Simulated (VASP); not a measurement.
Set up this calculation in VASP 6.6.1, as the native input.

```yaml
Task: single point
Functional: PBE
Potentials_or_basis: VASP PAW PBE potentials, release 64 (Zn, Se, S)
Cutoff: 520 eV
k_mesh: 8 × 8 × 6
Occupations: gaussian, width 0.02 eV
Spin: no spin polarisation
Dipole_correction: no
Further_INCAR_settings: ALGO = Fast; EDIFF = 1e-06; NBANDS = 26
```

The structure of Zn2SeS lies in POSCAR:

```
Zn2SeS
1.0
    3.9502839374      0.0000000000      0.0000000000
    0.0000000000      3.9502839374      0.0000000000
    0.0000000000      0.0000000000      5.5866697691
Zn Se S
2 1 1
Direct
    0.5000000000      0.0000000000      0.7630671544
    0.0000000000      0.5000000000      0.2369328456
    0.0000000000      0.0000000000      0.5000000000
    0.5000000000      0.5000000000      0.0000000000
```

The cell comes from a database or a generator and needn't be the stable form of this composition.

The input as run:

INCAR

```
SYSTEM = Zn2SeS
PREC = Accurate
ENCUT = 520
EDIFF = 1E-6
ISMEAR = 0
SIGMA = 0.02
LREAL = .False.
LASPH = .True.
NELM = 100
ALGO = Fast
ISIF = 2
LWAVE = .False.
LCHARG = .False.
GGA = PE
NBANDS = 26
```

KPOINTS

```
regular mesh
0
Gamma
  8 8 6
  0 0 0
```

Potentials or basis: VASP PAW PBE potentials, release 64 (Zn, Se, S).

Command:

```sh
$ cat potpaw_PBE.64/Zn/POTCAR potpaw_PBE.64/Se/POTCAR potpaw_PBE.64/S/POTCAR > POTCAR
$ mpirun -np 1 vasp_std > vasp.out
```

Results of the run:

```
Pressure               : 0.2 GPa
Band gap on the k mesh : 1.48 eV, direct
```

It took 92 s on 1 thread of Intel(R) Xeon(R) Platinum 8559C (Emerald Rapids), on a shared host, peak memory 0.27 GiB.
